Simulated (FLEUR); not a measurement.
# MgTe (Fm-3m) in FLEUR: notebook

The runs below take MgTe through single point, with PBE.

All numbers are computed with FLEUR MaX-R8.1 (later development tree); they aren't measurements. Logs are shortened: lines on timing, memory, paths and dates and some standing lists are left out, and cuts for length are marked.

**1. The structure**

Symmetry: Fm-3m, No. 225, cubic system. Conventional cell: a = 5.945 Å, b = 5.945 Å, c = 5.945 Å, α = 90.00°, β = 90.00°, γ = 90.00°. Te (site symmetry m-3m) is surrounded by 6 Mg at 2.97 Å. Mg (site symmetry m-3m) has 6 Te at 2.97 Å as nearest neighbours.

The cell comes from a database or a generator and needn't be the stable form of this composition.

**2. Single point, PBE**

inp.xml reads:

```xml
<?xml version="1.0" encoding="UTF-8" standalone="no"?>
<fleurInput fleurInputVersion="0.39">
   <comment>
      MgTe                                                                                                
   </comment>
   <calculationSetup>
      <cutoffs Kmax="3.8" Gmax="11.8" GmaxXC="11.8" numbands="0"/>
      <scfLoop itmax="60" minDistance="0.00001" maxIterBroyd="15" imix="Anderson" alpha="0.05" precondParam="0.0" spinf="2.0" sdNocoIR="T"/>
      <coreElectrons ctail="T" frcor="F" kcrel="0" coretail_lmax="0"/>
      <xcFunctional name="pbe" relativisticCorrections="F"/>
      <magnetism jspins="1"/>
      <soc l_soc="F" theta="0.0" phi="0.0" spav="F"/>
      <expertModes spex="0" secvar="F"/>
      <geometryOptimization l_f="T" forcealpha="1.0" forcemix="BFGS" epsdisp="0.0005" epsforce="0.0002"/>
      <ldaU l_linMix="F" mixParam="0.05" spinf="1.0"/>
   </calculationSetup>
   <cell>
      <bzIntegration valenceElectrons="32.0" mode="hist" fermiSmearingEnergy="0.00183747">
         <kPointListSelection listName="default-1"/>
         <!-- k-points included here -->
         <xi:include xmlns:xi="http://www.w3.org/2001/XInclude" href="kpts.xml"> </xi:include>
      </bzIntegration>
      <!-- symmetry operations included here -->
      <xi:include xmlns:xi="http://www.w3.org/2001/XInclude" href="sym.xml"> </xi:include>
      <bulkLattice scale="1.0">
         <bravaisMatrix>
            <row-1>    0.0000000000000000     5.6170128998701641     5.6170128998701641</row-1>
            <row-2>    5.6170128998701641     0.0000000000000000     5.6170128998701641</row-2>
            <row-3>    5.6170128998701641     5.6170128998701641     0.0000000000000000</row-3>
         </bravaisMatrix>
      </bulkLattice>
   </cell>
   <atomSpecies>
      <species name="Tellurium (Te)" element="Te" atomicNumber="52">
         <mtSphere radius="2.66" gridPoints="879" logIncrement="0.015"/>
         <atomicCutoffs lmax="11" lnonsphr="8"/>
         <electronConfig flipSpins="F">
            <coreConfig>(1s1/2) (2s1/2) (2p1/2) (2p3/2) (3s1/2) (3p1/2) (3p3/2) (4s1/2) (3d3/2) (3d5/2)</coreConfig>
            <valenceConfig>(4p1/2) (4p3/2) (5s1/2) (4d3/2) (4d5/2) (5p1/2) (5p3/2)</valenceConfig>
            <stateOccupation state="(5p1/2)" spinUp="0.666667" spinDown="0.666667"/>
            <stateOccupation state="(5p3/2)" spinUp="1.333333" spinDown="1.333333"/>
         </electronConfig>
         <energyParameters s="5" p="5" d="5" f="4"/>
         <lo type="SCLO" l="1" n="4" eDeriv="0"/>
         <lo type="SCLO" l="1" n="4" eDeriv="1"/>
         <lo type="SCLO" l="2" n="4" eDeriv="0"/>
         <lo type="SCLO" l="2" n="4" eDeriv="1"/>
         <lo type="SCLO" l="0" n="5" eDeriv="2"/>
         <lo type="SCLO" l="3" n="4" eDeriv="2"/>
      </species>
      <species name="Magnesium (Mg)" element="Mg" atomicNumber="12">
         <mtSphere radius="2.29" gridPoints="781" logIncrement="0.015"/>
         <atomicCutoffs lmax="9" lnonsphr="7"/>
         <electronConfig flipSpins="F">
            <coreConfig>(1s1/2)</coreConfig>
            <valenceConfig>(2s1/2) (2p1/2) (2p3/2) (3s1/2)</valenceConfig>
         </electronConfig>
         <energyParameters s="3" p="2" d="3" f="4"/>
         <lo type="SCLO" l="0" n="2" eDeriv="0"/>
         <lo type="HELO" l="1" n="3" eDeriv="0"/>
         <lo type="HELO" l="1" n="3" eDeriv="1"/>
         <lo type="SCLO" l="2" n="3" eDeriv="2"/>
         <lo type="SCLO" l="3" n="4" eDeriv="2"/>
      </species>
   </atomSpecies>
   <atomGroups>
      <atomGroup species="Tellurium (Te)">
         <relPos label="                   1">1.000/2.000 1.000/2.000 1.000/2.000</relPos>
         <force calculate="T" relaxXYZ="TTT"/>
      </atomGroup>
      <atomGroup species="Magnesium (Mg)">
         <relPos label="                   2">.0000000000 .0000000000 .0000000000</relPos>
         <force calculate="T" relaxXYZ="TTT"/>
      </atomGroup>
   </atomGroups>
   <output dos="F" band="F" slice="F">
      <checks vchk="F" cdinf="F"/>
      <bandDOS minEnergy="-.5*Htr" maxEnergy="0.5*Htr" sigma="0.015" storeEVData="T"/>
      <vacuumDOS vacdos="F" integ="F" star="F" nstars="0" locx1="0.0" locy1="0.0" locx2="0.0" locy2="0.0" nstm="0" tworkf="0.0"/>
      <unfoldingBand unfoldBand="F" supercellX="1" supercellY="1" supercellZ="1"/>
      <plotting iplot="0" polar="F">
         <plot TwoD="T" vec1="  1.0  0.0  0.0" vec2="  0.0  1.0  0.0" vec3="  0.0  0.0  1.0" zero="  0.0  0.0  0.0" file="plot"/>
      </plotting>
      <chargeDensitySlicing numkpt="0" minEigenval="0.0" maxEigenval="0.0" nnne="0" pallst="F"/>
      <specialOutput eonly="F"/>
      <moessbauerParams electricFieldGradient="T" isomerShift="T" coreHyperfine="T" valenceHyperfine="T"/>
      <magneticCircularDichroism mcd="F" energyLo="-10.0" energyUp="0.0"/>
   </output>
  <!-- We include the file relax.xml here to enable relaxations (see documentation) -->
  <xi:include xmlns:xi="http://www.w3.org/2001/XInclude" href="relax.xml"> <xi:fallback/> </xi:include>
</fleurInput>
```

crystal.txt reads:

```
MgTe
&input cartesian=F /
0.0000000000  2.9723952200  2.9723952200
2.9723952200  0.0000000000  2.9723952200
2.9723952200  2.9723952200  0.0000000000
1.8897261246
1.0 1.0 1.0

2
52 0.5000000000  0.5000000000  0.5000000000
12 0.0000000000  0.0000000000  0.0000000000

&kpt div1=8 div2=8 div3=8 gamma=T /
```

Potentials or basis: all-electron, FLAPW.

The run is started by

```
$ inpgen -f crystal.txt -profile fastHighL
$ # inp.xml edited to the form shown
$ fleur_MPI
```

Standard output:

```text
Welcome to FLEUR        (www.flapw.de)
      MaX-Release 8.1          (www.max-centre.eu)

 ========== k-point set info ==========
 Selected k-point list: default-1
 k-point list type: mesh
 8 x 8 x 8
 Number of k points: 29

 ------------Calculation Setup---------------------------
 Number of MPI-tasks      :            1
 Number of PE/node        :            1
 Number of OMP-threads    :            1
 Most efficient MPI parallelization for:
           1          29
 Additional eigenvalue parallelization possible
 Number of basis functions:          426
 Approximate size of matrices (H+S) per k-point:         0.003 GB
 --------------------------------------------------------
 Iteration:     1   Distance:       5.04837638 me/bohr^3
 Iteration:     2   Distance:       4.72838602 me/bohr^3
 Iteration:     3   Distance:       1.90682441 me/bohr^3
 Iteration:     4   Distance:       0.76453053 me/bohr^3
 Iteration:     5   Distance:       0.65006765 me/bohr^3
 Iteration:     6   Distance:       0.08742954 me/bohr^3
 Iteration:     7   Distance:       0.10120449 me/bohr^3
 Iteration:     8   Distance:       0.01796086 me/bohr^3
 Iteration:     9   Distance:       0.00530816 me/bohr^3
 Iteration:    10   Distance:       0.00365350 me/bohr^3
 Iteration:    11   Distance:       0.00051767 me/bohr^3
 Iteration:    12   Distance:       0.00032722 me/bohr^3
 Iteration:    13   Distance:       0.00003914 me/bohr^3
 Iteration:    14   Distance:       0.00000234 me/bohr^3

 ********************************************************************
 Run finished successfully
 Stop message:
   Structural relaxation: Done
 ********************************************************************
```

out.xml (last iteration):

```text
<iteration numberForCurrentRun="   15" overallNumber="   15">
         <energyParameters units="Htr">
            <atomicEP atomType="1" spin="1" branch="5s" branchLowest="-5.63" branchHighest="0.28" value="-0.2007728031"/>
            <atomicEP atomType="1" spin="1" branch="5p" branchLowest="-3.80" branchHighest="0.91" value="0.0917099323"/>
            <atomicEP atomType="1" spin="1" branch="5d" branchLowest="-1.11" branchHighest="2.00" value="0.3343982817"/>
            <atomicEP atomType="1" spin="1" branch="4f" branchLowest="-9.99" branchHighest="1.51" value="0.4921472529"/>
            <loAtomicEP atomType="1" spin="1" branch="4p" branchLowest="-29.11" branchHighest="-3.80" value="-3.8077400775"/>
            <loAtomicEP atomType="1" spin="1" branch="4p" branchLowest="-29.11" branchHighest="-3.80" value="-3.8077400775"/>
            <loAtomicEP atomType="1" spin="1" branch="4d" branchLowest="-20.16" branchHighest="-1.11" value="-1.1232330011"/>
            <loAtomicEP atomType="1" spin="1" branch="4d" branchLowest="-20.16" branchHighest="-1.11" value="-1.1232330011"/>
            <loAtomicEP atomType="1" spin="1" branch="5s" branchLowest="-5.63" branchHighest="0.28" value="-0.2007728031"/>
            <loAtomicEP atomType="1" spin="1" branch="4f" branchLowest="-9.99" branchHighest="1.51" value="0.4921478164"/>
            <atomicEP atomType="2" spin="1" branch="3s" branchLowest="-2.60" branchHighest="1.57" value="0.1110198053"/>
            <atomicEP atomType="2" spin="1" branch="2p" branchLowest="-9.99" branchHighest="-1.37" value="-1.3851638318"/>
            <atomicEP atomType="2" spin="1" branch="3d" branchLowest="-9.99" branchHighest="2.09" value="0.4016201715"/>
            <atomicEP atomType="2" spin="1" branch="4f" branchLowest="-9.99" branchHighest="3.90" value="0.5668870181"/>
            <loAtomicEP atomType="2" spin="1" branch="2s" branchLowest="-45.97" branchHighest="-2.60" value="-2.6103692664"/>
            <heloAtomicEP atomType="2" spin="1" branch="3p" branchLowest="1.20" branchHighest="1.20" value="1.1974752451"/>
            <heloAtomicEP atomType="2" spin="1" branch="3p" branchLowest="1.20" branchHighest="1.20" value="1.1974752451"/>
            <loAtomicEP atomType="2" spin="1" branch="3d" branchLowest="-9.99" branchHighest="2.09" value="0.4016204319"/>
            <loAtomicEP atomType="2" spin="1" branch="4f" branchLowest="-9.99" branchHighest="3.90" value="0.5668890630"/>
         </energyParameters>
         <eigenvalues>
            <eigenvaluesAt spin="1" ikpt="1" k_x="0.00000000" k_y="0.00000000" k_z="0.00000000">
                      -3.7961855096       -3.7961855096       -3.7961855096       -2.6103601191       -1.3886220434
                      -1.3886220434       -1.3886220434       -1.1266215503       -1.1266215503       -1.1262117176
                      -1.1262117176       -1.1262117176       -0.2335430592        0.1863843224        0.1863843224
                       0.1863843224        0.2670671488        0.4080304433        0.4080304433        0.4080304433
                       0.4914055781        0.4914055781        0.4933744432        0.4933744432        0.4933744432
            </eigenvaluesAt>
            <eigenvaluesAt spin="1" ikpt="2" k_x="0.00000000" k_y="0.00000000" k_z="0.12500000">
                      -3.7961854760       -3.7961854760       -3.7961854603       -2.6103598666       -1.3886265306
                      -1.3886230351       -1.3886230351       -1.1266171351       -1.1266171351       -1.1262072339
                      -1.1262032108       -1.1262032108       -0.2287915236        0.1418157464        0.1830527029
                       0.1830527029        0.2996416859        0.4015219069        0.4138467374        0.4138467374
                       0.4434986879        0.4434986879        0.4788025049        0.5489684178        0.5646393828
            </eigenvaluesAt>
            <eigenvaluesAt spin="1" ikpt="3" k_x="0.00000000" k_y="0.00000000" k_z="0.25000000">
                      -3.7961854974       -3.7961853832       -3.7961853832       -2.6103593298       -1.3886379319
[... 28 lines left out ...]
            <state n="2" l="1" j="1.5" energy="-156.3459205068" weight="2.0000000000"/>
            <state n="3" l="0" j="0.5" energy="-35.0375290820" weight="1.0000000000"/>
            <state n="3" l="1" j="0.5" energy="-30.4187567164" weight="1.0000000000"/>
            <state n="3" l="1" j="1.5" energy="-28.5384368454" weight="2.0000000000"/>
            <state n="4" l="0" j="0.5" energy="-5.6327927725" weight="1.0000000000"/>
            <state n="3" l="2" j="1.5" energy="-20.3944697228" weight="2.0000000000"/>
            <state n="3" l="2" j="2.5" energy="-20.0012742465" weight="3.0000000000"/>
         </coreStates>
         <coreStates atomType="     2" atomicNumber=" 12" spin="1" kinEnergy="    135.0414491582" eigValSum="    -91.9330682747" lostElectrons=" 0.000000">
            <state n="1" l="0" j="0.5" energy="-45.9665341374" weight="1.0000000000"/>
         </coreStates>
         <allElectronCharges>
            <spinDependentCharge spin="1" total="64.0000000" interstitial="3.2495379" mtSpheres="60.7504621"/>
            <totalCharge value="63.9999999963"/>
         </allElectronCharges>
         <moessbauerParams unitsHFF="kG" unitsIS="e/bohr^3" unitsEFG="Htr/bohr^2">
            <coreIsomerShift atomType="1" isTotal="232178.29980">
               <shell n="1" l="0" isomerShift="201660.28480"/>
               <shell n="2" l="0" isomerShift="24008.77594"/>
               <shell n="2" l="1" isomerShift="632.50985"/>
               <shell n="3" l="0" isomerShift="4745.12263"/>
               <shell n="3" l="1" isomerShift="135.56066"/>
               <shell n="4" l="0" isomerShift="996.04590"/>
               <shell n="3" l="2" isomerShift="0.00003"/>
            </coreIsomerShift>
            <coreIsomerShift atomType="2" isTotal="1089.22382">
               <shell n="1" l="0" isomerShift="1089.22382"/>
            </coreIsomerShift>
            <isomerShift atomType="1" nucleusRadius="0.0001189" averageDensity="232291.25062"/>
            <isomerShift atomType="2" nucleusRadius="0.0000684" averageDensity="1160.57121"/>
            <electricFieldGradient atomType="1" VXX="0.00000" VYY="0.00000" VZZ="0.00000" asymParam="0.00000">
            </electricFieldGradient>
            <electricFieldGradient atomType="2" VXX="0.00000" VYY="0.00000" VZZ="0.00000" asymParam="0.00000">
            </electricFieldGradient>
         </moessbauerParams>
         <totalEnergy                                    value="    -6997.2353186963" units="Htr">
            <sumOfEigenvalues                            value="    -4233.1000083595">
               <coreElectrons value="-4185.7487888685"/>
               <valenceElectrons value="-47.3512194910"/>
            </sumOfEigenvalues>
            <densityCoulombPotentialIntegral value="-11369.1951211318"/>
            <densityEffectivePotentialIntegral value="-11620.4239104933"/>
            <chargeDenXCDenIntegral value="-192.6574460287"/>
            <FockExchangeEnergyValence value="0.0000000000"/>
            <FockExchangeEnergyCore value="0.0000000000"/>
            <atomTypeDependentContributions atomType="1">
               <electronNucleiInteractionDifferentMTs value="8243.2974978664"/>
               <MadelungTerm value="-21.9258165079"/>
            </atomTypeDependentContributions>
            <atomTypeDependentContributions atomType="2">
               <electronNucleiInteractionDifferentMTs value="237.3192710741"/>
               <MadelungTerm value="-4.7616287872"/>
            </atomTypeDependentContributions>
            <tkbTimesEntropy value="0.0000055876"/>
            <freeEnergy value="-6997.2353242839"/>
            <extrapolationTo0K value="-6997.2353214901"/>
         </totalEnergy>
         <totalForcesOnRepresentativeAtoms units="Htr/bohr">
            <forceTotal atomType="1" x="5.617013" y="5.617013" z="5.617013" F_x="0.00000000" F_y="0.00000000" F_z="0.00000000"/>
            <forceTotal atomType="2" x="0.000000" y="0.000000" z="0.000000" F_x="0.00000000" F_y="0.00000000" F_z="0.00000000"/>
         </totalForcesOnRepresentativeAtoms>
      </iteration>
```

Run time: 45 s. Hardware: 1 thread of Arm Neoverse V2, shared host; peak memory 0.07 GiB.

What came out:

```
Free energy                                           : -190404.4731 eV
Band gap on the k mesh                                : 0.45 eV, indirect (least direct gap 2.20 eV)
Valence electrons inside the program's atomic spheres : Te 20.28; Mg 8.47 (radii Te 2.66, Mg 2.29 bohr)
```

Core levels (eV from the Fermi level):
```tsv
atom	levels
1 Te	1s1/2 -31601.9, 2s1/2 -4840.0, 2p1/2 -4534.2, 2p3/2 -4259.7, 3s1/2 -958.8, 3p1/2 -833.1, 3p3/2 -781.9, 4s1/2 -158.6, 3d3/2 -560.3, 3d5/2 -549.6
2 Mg	1s1/2 -1256.1
```

Caveat: spin-orbit coupling is left out, which moves the levels of the heavy elements. A k mesh can miss the band edges.

**3. Single point, PBE (atoms moved at random, drawn with an rms of 0.05 Å)**

Changes to inp.xml since step 2:

```diff
@@ -51,3 +51,3 @@
       <species name="Magnesium (Mg)" element="Mg" atomicNumber="12">
-         <mtSphere radius="2.29" gridPoints="781" logIncrement="0.015"/>
+         <mtSphere radius="2.29" gridPoints="771" logIncrement="0.015"/>
          <atomicCutoffs lmax="9" lnonsphr="7"/>
@@ -67,3 +67,3 @@
       <atomGroup species="Tellurium (Te)">
-         <relPos label="                   1">1.000/2.000 1.000/2.000 1.000/2.000</relPos>
+         <relPos label="                   1">-.4982250000 -.4964590000 -.4985750000</relPos>
          <force calculate="T" relaxXYZ="TTT"/>
@@ -71,3 +71,3 @@
       <atomGroup species="Magnesium (Mg)">
-         <relPos label="                   2">.0000000000 .0000000000 .0000000000</relPos>
+         <relPos label="                   2">-.0022380000 -.0058000000 .0166140000</relPos>
          <force calculate="T" relaxXYZ="TTT"/>
```

Changes to crystal.txt since step 2:

```diff
@@ -9,4 +9,4 @@
 2
-52 0.5000000000  0.5000000000  0.5000000000
-12 0.0000000000  0.0000000000  0.0000000000
+52 0.5017750000  0.5035410000  0.5014250000
+12 -0.0022380000  -0.0058000000  0.0166140000
```

Potentials or basis: all-electron, FLAPW.

The run is started by

```
$ inpgen -f crystal.txt -profile fastHighL
$ # inp.xml edited to the form shown
$ fleur_MPI
```

It took 19 min on 1 thread of Arm Neoverse V2, shared host; peak memory 0.25 GiB.

The run converged. Its results:

```yaml
Free_energy: -190404.4706 eV
Largest_force: 0.090 eV/Å
Band_gap_on_the_k_mesh: 0.45 eV, indirect (least direct gap 2.19 eV)
Valence_electrons_inside_the_program's_atomic_spheres: Te 20.28; Mg 8.47 (radii Te 2.66, Mg 2.29 bohr)
```

Forces on the atoms (eV/Å):
```
Te   0.028  0.055 -0.066
Mg  -0.028 -0.055  0.066
```

Levels at points of the mesh, in eV from the valence-band top:
```tsv
k point	band 13	band 14	band 15	band 16	band 17	band 18	band 19	band 20
(0.00, 0.00, 0.00)	-11.43	0.00	0.00	0.00	2.19	6.03	6.03	6.03
(0.00, 0.00, 0.50)	-10.29	-4.84	-0.52	-0.51	3.19	4.46	4.46	6.09
(0.00, 0.50, 0.00)	-10.29	-4.84	-0.52	-0.51	3.19	4.46	4.47	6.09
(0.00, 0.50, 0.50)	-9.96	-4.08	-1.82	-1.81	0.45	3.10	10.05	10.06
(0.50, 0.00, 0.00)	-10.29	-4.84	-0.52	-0.51	3.19	4.47	4.47	6.09
(0.50, 0.00, 0.50)	-9.96	-4.08	-1.82	-1.81	0.45	3.10	10.05	10.06
(0.50, 0.50, 0.00)	-9.96	-4.08	-1.82	-1.81	0.45	3.10	10.05	10.06
(0.50, 0.50, 0.50)	-10.29	-4.84	-0.51	-0.51	3.19	4.47	4.47	6.09
```

Core levels (eV from the Fermi level):
| atom | levels |
| --- | --- |
| 1 Te | 1s1/2 -31601.9, 2s1/2 -4840.0, 2p1/2 -4534.2, 2p3/2 -4259.7, 3s1/2 -958.8, 3p1/2 -833.1, 3p3/2 -781.9, 4s1/2 -158.6, 3d3/2 -560.3, 3d5/2 -549.6 |
| 2 Mg | 1s1/2 -1256.1 |

Caveat: spin-orbit coupling is left out, which moves the levels of the heavy elements. A k mesh can miss the band edges.
